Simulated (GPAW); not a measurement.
# CsHgF3 in GPAW: convergence with k mesh

The system is CsHgF3.

```xyz
5
Lattice="4.5700 0.0000 0.0000 0.0000 4.5700 0.0000 0.0000 0.0000 4.5700" Properties=species:S:1:pos:R:3 pbc="T T T"
Hg    2.2850    2.2850    2.2850
Cs    0.0000    0.0000    0.0000
F     2.2850    2.2850    0.0000
F     2.2850    0.0000    2.2850
F     0.0000    2.2850    2.2850
```

* Program: GPAW 26.7.0
* Task: convergence study
* Functional: RPBE
* Potentials or basis: the program's PAW data sets (release 1.2.1) made for this functional
* Cutoff: 800 eV
* Basis: pw
* k mesh: 2 × 2 × 2
* Occupations: fermi-dirac, width 0.05 eV
* Spin: no spin polarisation

These are the settings of the first run; the series varies k mesh, with any setting tied to it.

Hardware: 1 thread of Arm Neoverse V1 (shared host).

**Question.** The values tried are 2 × 2 × 2, 3 × 3 × 3, 4 × 4 × 4, 5 × 5 × 5, 7 × 7 × 7, 8 × 8 × 8, loosest first. From which on does the energy stay within 1 meV/atom of the tightest run that finished?

**Answer.** From 3 × 3 × 3 on.

| k mesh | energy less the tightest run, at zero smearing (meV/atom) | pressure (GPa) | gap on the mesh (eV) | SCF cycles | CPU time (s) | peak memory (GiB) |
| --- | --- | --- | --- | --- | --- | --- |
| 2 × 2 × 2 | -11.44 | 6.18 | 0.974 | 10 | 17 | 0.2 |
| 3 × 3 × 3 | 0.67 | 6.29 | 1.602 | 10 | 17 | 0.2 |
| 4 × 4 × 4 | 0.19 | 6.27 | 0.968 | 10 | 36 | 0.22 |
| 5 × 5 × 5 | -0.02 | 6.27 | 1.212 | 10 | 37 | 0.22 |
| 7 × 7 × 7 | 0.05 | 6.27 | 1.095 | 10 | 68 | 0.26 |
| 8 × 8 × 8 | 0.00 | 6.27 | 0.968 | 10 | 110 | 0.33 |

Against the tightest run, the pressure stays within 0.1 GPa from 2 × 2 × 2 on. Not settled before the last step: the gap on the mesh (to 0.01 eV). Meshes of other sizes hit other points, so gaps and Fermi surfaces needn't settle smoothly. The tightest run that finished is the yardstick and may itself not be fully converged.

Caveat, for the tightest run too: spin-orbit coupling is left out, which moves the levels of the heavy elements.
